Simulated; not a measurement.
# AlAs (P6_3mc): reference runs

Reference runs on AlAs: the cell as given and a disturbed copy.

Everything below comes from runs of the program. Logs are shortened: lines on timing, memory, paths and dates and some standing lists are left out, and cuts for length are marked.

## 1. The structure

Symmetry: P6_3mc, No. 186, hexagonal system. The conventional cell has a = 4.002 Å, b = 4.002 Å, c = 6.578 Å, α = 90.00°, β = 90.00°, γ = 120.00°. As (site symmetry 3m) has 4 Al at 2.45 to 2.46 Å as nearest neighbours. Around Al (site symmetry 3m) lie 4 As at 2.45 to 2.46 Å.

Measurements of this composition are mostly on another form, of space group No. 216.

## 2. Single point, PBE

Contents of input.yaml:

```yaml
crystal:
  lattice:
    - [4.002394052, 0.0, 0.0]
    - [-2.001197026, 3.466174925, 0.0]
    - [0.0, 0.0, 6.577805]
  atoms:
    - { symbol: As, position: [0.6666666667, 0.3333333333, 0.875317] }
    - { symbol: As, position: [0.3333333333, 0.6666666667, 0.375317] }
    - { symbol: Al, position: [0.6666666667, 0.3333333333, 0.500683] }
    - { symbol: Al, position: [0.3333333333, 0.6666666667, 0.000683] }
hamiltonian:
  xc: pbe
  pseudopotentials: { kind: paw }
kpoints:
  mp_grid: { grid: [8, 8, 4] }
scf:
  occupations: { method: fermi_dirac, width: 0.05 }
output:
  forces: true
  stress: true
  eigenvalues: true
```

Potentials or basis: built-in PAW.

Command:

```
$ dft run input.yaml --threads 2 --pin off --max-ram 5120MiB --backend cpu --events-out ev --progress --plain --runs-dir out
```

The log of the run:

```text
Warning: RAYON_NUM_THREADS=2 ignored (pool sized by the plan → 2); use --threads N
Engine: dft, x86_64-unknown-linux-gnu
Pseudopotentials: kind: paw
Pseudopotential: As, paw, valence charge 15, recommended cutoff 420 eV (normal), As.paw
Pseudopotential: Al, paw, valence charge 3, recommended cutoff 420 eV (normal), Al.paw
Functional definition: PBE
  parameter kappa = 0.804
  parameter beta = 0.06672455060314922
  exchange = pbe_x(kappa = kappa, mu = beta*pi^2/3)
  correlation = pbe_c(beta = beta)
Crystal: 4 atoms, lattice volume = 91.254 Å³
Basis set: ecut = 420 eV, 1785 PW (Γ), exchange–correlation on 54×54×90 points (8 copies of the dense FFT grid, shifted against one another)
Bands: 22, of which v1, the nominal top of the filled ones, is band 18 counted from 1 (17 counted from 0)
Symmetry: 12 space group operations
Space group: P63mc (ITA 186), of the structure as read, at distance tolerance 4.5e-5 Å
k-points: 30 of 256 (time reversal used)
Non-local potential: As, projectors of the file, l = 0: 2, l = 1: 2, l = 2: 3, l = 3: 1
Non-local potential: Al, projectors of the file, l = 0: 2, l = 1: 2, l = 2: 1
PAW form: soft (Blöchl's): semilocal exchange-correlation on the pseudo side does not see the compensation charge
PAW one-centre angular grid: As, 590 points (default); XC on 64 Gauss nodes
PAW one-centre angular grid: Al, 110 points (default); XC on 64 Gauss nodes
Initial density: superposition of atomic densities (neutral atoms: chi_scale 0, normalization atom), corrected by the library's trained network
Initial wavefunctions: pseudopotential atomic-orbital guess
Functional: x = pbe(κ = 0.804, μ = 0.2195149727645171), c = pbe(β = 0.06672455060314922)
SCF iter   1: F=—  HF=-10789.191918 eV  |F-HF|=—  |Δ(HF+E_count)|=         —  Δρ=1.35e-3  dr2=2.98e-3  ethr=1.77e-3  ⟨swp⟩=6.1  Hψ=3232  notcnv=0
preconditioner: auto → Resta (q_TF=auto, 2.337 Å⁻¹)  ε∞=4.4  [insulator: Δε(μ)=1.734 eV  Ē_g=8.379 eV  σ=0.050 eV  W_gap=1.00  n_scr=22 (ndim 8)  ℏωp=15.5 eV  f_vac=0.018  D(μ)=0.00/eV (n_scr^D=0)  ε∞_Penn≈4.4]
SCF iter   2: F=—  HF=-10789.190926 eV  |F-HF|=—  |Δ(HF+E_count)|=   9.93e-4  Δρ=7.18e-4  dr2=8.49e-4  ethr=8.28e-6  ⟨swp⟩=1.4  Hψ=937  notcnv=0
SCF iter   3: F=—  HF=-10789.190923 eV  |F-HF|=—  |Δ(HF+E_count)|=   2.71e-6  Δρ=1.60e-4  dr2=2.98e-5  ethr=2.36e-6  ⟨swp⟩=2.0  Hψ=898  notcnv=0
SCF iter   4: F=—  HF=-10789.190849 eV  |F-HF|=—  |Δ(HF+E_count)|=   7.40e-5  Δρ=7.68e-5  dr2=1.04e-5  ethr=8.29e-8  ⟨swp⟩=2.0  Hψ=1200  notcnv=0
SCF iter   5: F=—  HF=-10789.190848 eV  |F-HF|=—  |Δ(HF+E_count)|=   7.03e-7  Δρ=2.96e-5  dr2=1.40e-6  ethr=2.88e-8  ⟨swp⟩=2.0  Hψ=1200  notcnv=0
SCF iter   6: F=-10789.190849 eV  HF=-10789.190849 eV  |F-HF|=9.30e-8  |Δ(HF+E_count)|=   9.15e-7  Δρ=5.94e-6  dr2=4.48e-8  ethr=2.78e-10  ⟨swp⟩=3.0  Hψ=2683  notcnv=0
SCF 1 converged in 6 iterations: F = -10789.190849 eV  dr2 = 4.48e-8
SCF converged after 6 iterations
Free energy (F): -10789.190849 eV
Harris-Foulkes:  -10789.190849 eV  (|F-HF|=9.30e-8)
Internal energy: -10789.190849 eV  (E = F + TS)
E sigma→0 (E₀):  -10789.190849 eV
Fermi energy:    7.260095 eV
--- Per-component energies (eV) ---
  E_band       = -534.723105
  E_kinetic    = 253.310394
  E_local      = -4240.253619  (includes V_loc(G=0)·N_el)
  E_nonlocal   = -1319.943544
  E_hartree    = 2266.874075
  E_xc         = -238.087336
  E_vxc        = -216.739962  (∫ρ·V_xc dr)
  E_paw        = -4606.127243  (= ΣΔE_a)
  E_vpaw       = 455.155359  (= ΣTr[D̂ρ^β])
  E_aug_tail   = 0.000012  (compensation charges beyond the density's cutoff)
  E_ewald      = -2904.963588
  E_smearing   = -0.000000  (= −TS)
  E_closure    = -0.000000  (closes the sum)
  Σ components = -10789.190849   (vs F -10789.190849, Δ=0.00e0)
--- Forces (eV/Å), atoms counted from 1 ---
  atom   1  As     0.00000000     0.00000000    -0.01010787
  atom   2  As    -0.00000000    -0.00000000    -0.01010787
  atom   3  Al    -0.00000000     0.00000000     0.01010292
  atom   4  Al     0.00000000    -0.00000000     0.01010292
  max |Σ_I F_I| component: 9.88e-6 eV/Å
--- Stress (GPa, compression-positive) ---
        2.111682       0.000000       0.000000
       -0.000000       2.111682       0.000000
        0.000000       0.000000       2.077364
  P = ⅓ Tr σ = 2.1002 GPa (21.002 kbar)
--- Band table (eV; the first three rows and the last of 30) ---
  k-point 0: bands = ["-28.0664", "-28.0661", "-28.0639", "-28.0639", "-28.0634", "-28.0634", "-28.0543", "-28.0543", "-28.0537", "-28.0537", "-5.5392", "-4.1379", "0.7565", "5.4316", "5.4316", "6.2768", "6.3999", "6.3999", "8.1886", "8.4215", "10.3889", "10.3889"]
  k-point 1: bands = ["-28.0663", "-28.0661", "-28.0638", "-28.0638", "-28.0635", "-28.0635", "-28.0542", "-28.0542", "-28.0537", "-28.0537", "-5.3876", "-4.4261", "1.3816", "4.8474", "5.5496", "5.5496", "6.2277", "6.2277", "8.3940", "9.3591", "10.5287", "10.5287"]
  k-point 2: bands = ["-28.0662", "-28.0662", "-28.0637", "-28.0637", "-28.0637", "-28.0637", "-28.0540", "-28.0540", "-28.0540", "-28.0540", "-4.9676", "-4.9676", "2.9081", "2.9081", "5.8625", "5.8625", "5.8625", "5.8625", "8.9575", "8.9575", "10.9670", "10.9670"]
  k-point 29: bands = ["-28.0656", "-28.0656", "-28.0635", "-28.0635", "-28.0632", "-28.0632", "-28.0539", "-28.0539", "-28.0536", "-28.0536", "-3.7341", "-3.7341", "1.0214", "1.0214", "3.1557", "3.1557", "5.0532", "5.0532", "9.0780", "9.0780", "11.0977", "11.0977"]
```

Wall time 3.2 s (2 threads of Intel Xeon at 2.70GHz, shared host); peak memory 0.36 GiB.

Results:

```yaml
Free_energy: -10789.1908 eV
Pressure: 2.1 GPa
Largest_force: 0.010 eV/Å
Band_gap_on_the_k_mesh: 1.75 eV, indirect (least direct gap 1.79 eV)
```

Forces in eV/Å, atoms in the order of the input:
```
As   0.000  0.000 -0.010
As   0.000  0.000 -0.010
Al   0.000  0.000  0.010
Al   0.000  0.000  0.010
```

A k mesh can miss the band edges.

## 3. Single point, PBE (atoms moved at random, drawn with an rms of 0.05 Å)

Contents of input.yaml:

```yaml
crystal:
  lattice:
    - [4.002394052, 0.0, 0.0]
    - [-2.001197026, 3.466174925, 0.0]
    - [0.0, 0.0, 6.577805]
  atoms:
    - { symbol: As, position: [0.671652, 0.339325, 0.867755] }
    - { symbol: As, position: [0.32765, 0.670142, 0.375892] }
    - { symbol: Al, position: [0.662427, 0.323832, 0.507375] }
    - { symbol: Al, position: [0.330109, 0.65858, 0.000393] }
hamiltonian:
  xc: pbe
  pseudopotentials: { kind: paw }
kpoints:
  mp_grid: { grid: [8, 8, 4] }
scf:
  occupations: { method: fermi_dirac, width: 0.05 }
output:
  forces: true
  stress: true
  eigenvalues: true
```

Potentials or basis: built-in PAW.

Command:

```
$ dft run input.yaml --threads 2 --pin off --max-ram 5120MiB --backend cpu --events-out ev --progress --plain --runs-dir out
```

Run time: 13 s. Hardware: 2 threads of Intel Xeon at 2.70GHz, shared host; peak memory 0.49 GiB.

Results (log left out):

```yaml
Free_energy: -10789.1289 eV
Pressure: 2.3 GPa
Largest_force: 0.969 eV/Å
Band_gap_on_the_k_mesh: 1.66 eV, indirect (least direct gap 1.72 eV)
```

Forces in eV/Å, atoms in the order of the input:
```
As  -0.043 -0.385  0.888
As   0.248 -0.402 -0.023
Al  -0.231  0.393 -0.844
Al   0.025  0.394 -0.021
```

Stress tensor (GPa, compression positive):
```
 1.50  0.44 -0.19
 0.44  1.45  0.88
-0.19  0.88  3.87
```

Levels at points of the mesh, in eV from the valence-band top:
```csv
k point,band 14,band 15,band 16,band 17,band 18,band 19,band 20,band 21,band 22
"(0.00, 0.00, 0.00)",-1.11,-1.02,-0.40,-0.06,0.00,1.72,1.91,3.86,3.87
"(0.00, 0.00, -0.50)",-3.60,-0.78,-0.68,-0.54,-0.42,2.45,2.55,4.31,4.35
"(0.00, -0.50, 0.00)",-4.72,-3.75,-2.34,-2.26,-0.94,1.67,2.94,3.59,4.35
"(0.00, -0.50, -0.50)",-5.53,-2.03,-1.90,-1.83,-1.63,1.74,1.87,2.98,3.17
"(-0.50, 0.00, 0.00)",-4.80,-3.71,-2.33,-2.29,-0.92,1.69,2.98,3.67,4.36
"(-0.50, 0.00, -0.50)",-5.61,-2.01,-1.90,-1.74,-1.64,1.72,1.84,2.99,3.16
"(-0.50, -0.50, 0.00)",-4.68,-3.75,-2.34,-2.23,-0.96,1.66,2.91,3.53,4.35
"(-0.50, -0.50, -0.50)",-5.51,-2.04,-1.90,-1.80,-1.69,1.75,1.88,2.96,3.17
```
